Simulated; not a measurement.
**ZnNi: course of a relaxation**

Level of theory: DFT PBEsol, scalar-relativistic, plane waves, PAW. (420 eV cutoff, 14×14×14 k-mesh, Gaussian smearing of 0.10 eV, no spin polarisation)

What was changed: relaxed at -2 GPa.

Command:

```bash
dft run input.yaml --threads 1 --pin off --max-ram 2560MiB --backend cpu --events-out ev --progress --plain --runs-dir out
```

Input:

```yaml
crystal:
  lattice:
    - [2.8599763758, 0.0, 0.0]
    - [0.0, 2.8599763758, 0.0]
    - [0.0, 0.0, 2.8599763758]
  atoms:
    - { symbol: Zn, position: [0.5, 0.5, 0.5] }
    - { symbol: Ni, position: [0.0, 0.0, 0.0] }
basis:
  ecutwfc: 420
kpoints:
  mp_grid: { grid: [14, 14, 14] }
hamiltonian:
  xc: pbesol
scf:
  occupations: { method: gaussian, width: 0.1 }
output:
  forces: true
  stress: true
  eigenvalues: true
  write_density: true
  write_potential: true
  elf: true
  volumetric_format: npy
relax:
  adjacent_minimum: "off"
  f_tol: 0.008
  max_steps: 50
  cell: { stress_tol: 0.08, p_target: -2.0 }
```

F is the free energy. Steps run on the plane waves of an earlier cell, but the last one, and at times one on the way, on a freshly chosen basis, so a repeated geometry can differ a little in energy. The relaxation lowers the enthalpy F + PV at the target pressure, so F itself can rise.

Steps:

```json
{"step": "1", "F − F(1) (eV)": "0.0000", "largest force component (eV/Å)": "0.000", "V (Å³/atom)": "11.697", "P (GPa)": "-3.16"}
{"step": "2", "F − F(1) (eV)": "-0.0017", "largest force component (eV/Å)": "0.000", "V (Å³/atom)": "11.651", "P (GPa)": "-2.54"}
{"step": "3", "F − F(1) (eV)": "-0.0029", "largest force component (eV/Å)": "0.000", "V (Å³/atom)": "11.611", "P (GPa)": "-1.99"}
{"step": "4", "F − F(1) (eV)": "-0.0028", "largest force component (eV/Å)": "0.000", "V (Å³/atom)": "11.611", "P (GPa)": "-1.99"}
```

Relaxed structure:

```cif
data_structure
_symmetry_space_group_name_H-M 'P 1'
_symmetry_Int_Tables_number 1
_cell_length_a 2.8530
_cell_length_b 2.8530
_cell_length_c 2.8530
_cell_angle_alpha 90.000
_cell_angle_beta 90.000
_cell_angle_gamma 90.000
_cell_volume 23.22
loop_
_atom_site_label
_atom_site_type_symbol
_atom_site_fract_x
_atom_site_fract_y
_atom_site_fract_z
_atom_site_occupancy
Zn1 Zn 0.50000 0.50000 0.50000 1
Ni1 Ni 0.00000 0.00000 0.00000 1
```

It takes space group Pm-3m (No. 221, cubic). The conventional cell has a = 2.853 Å, b = 2.853 Å, c = 2.853 Å, α = 90.00°, β = 90.00°, γ = 90.00°. Zn (site symmetry m-3m) has 8 Ni at 2.47 Å as nearest neighbours. Ni (site symmetry m-3m) has 8 Zn at 2.47 Å as nearest neighbours.

The run converged. It took 12 s on 1 thread of Arm Neoverse V2 (shared host), peak memory 0.35 GiB.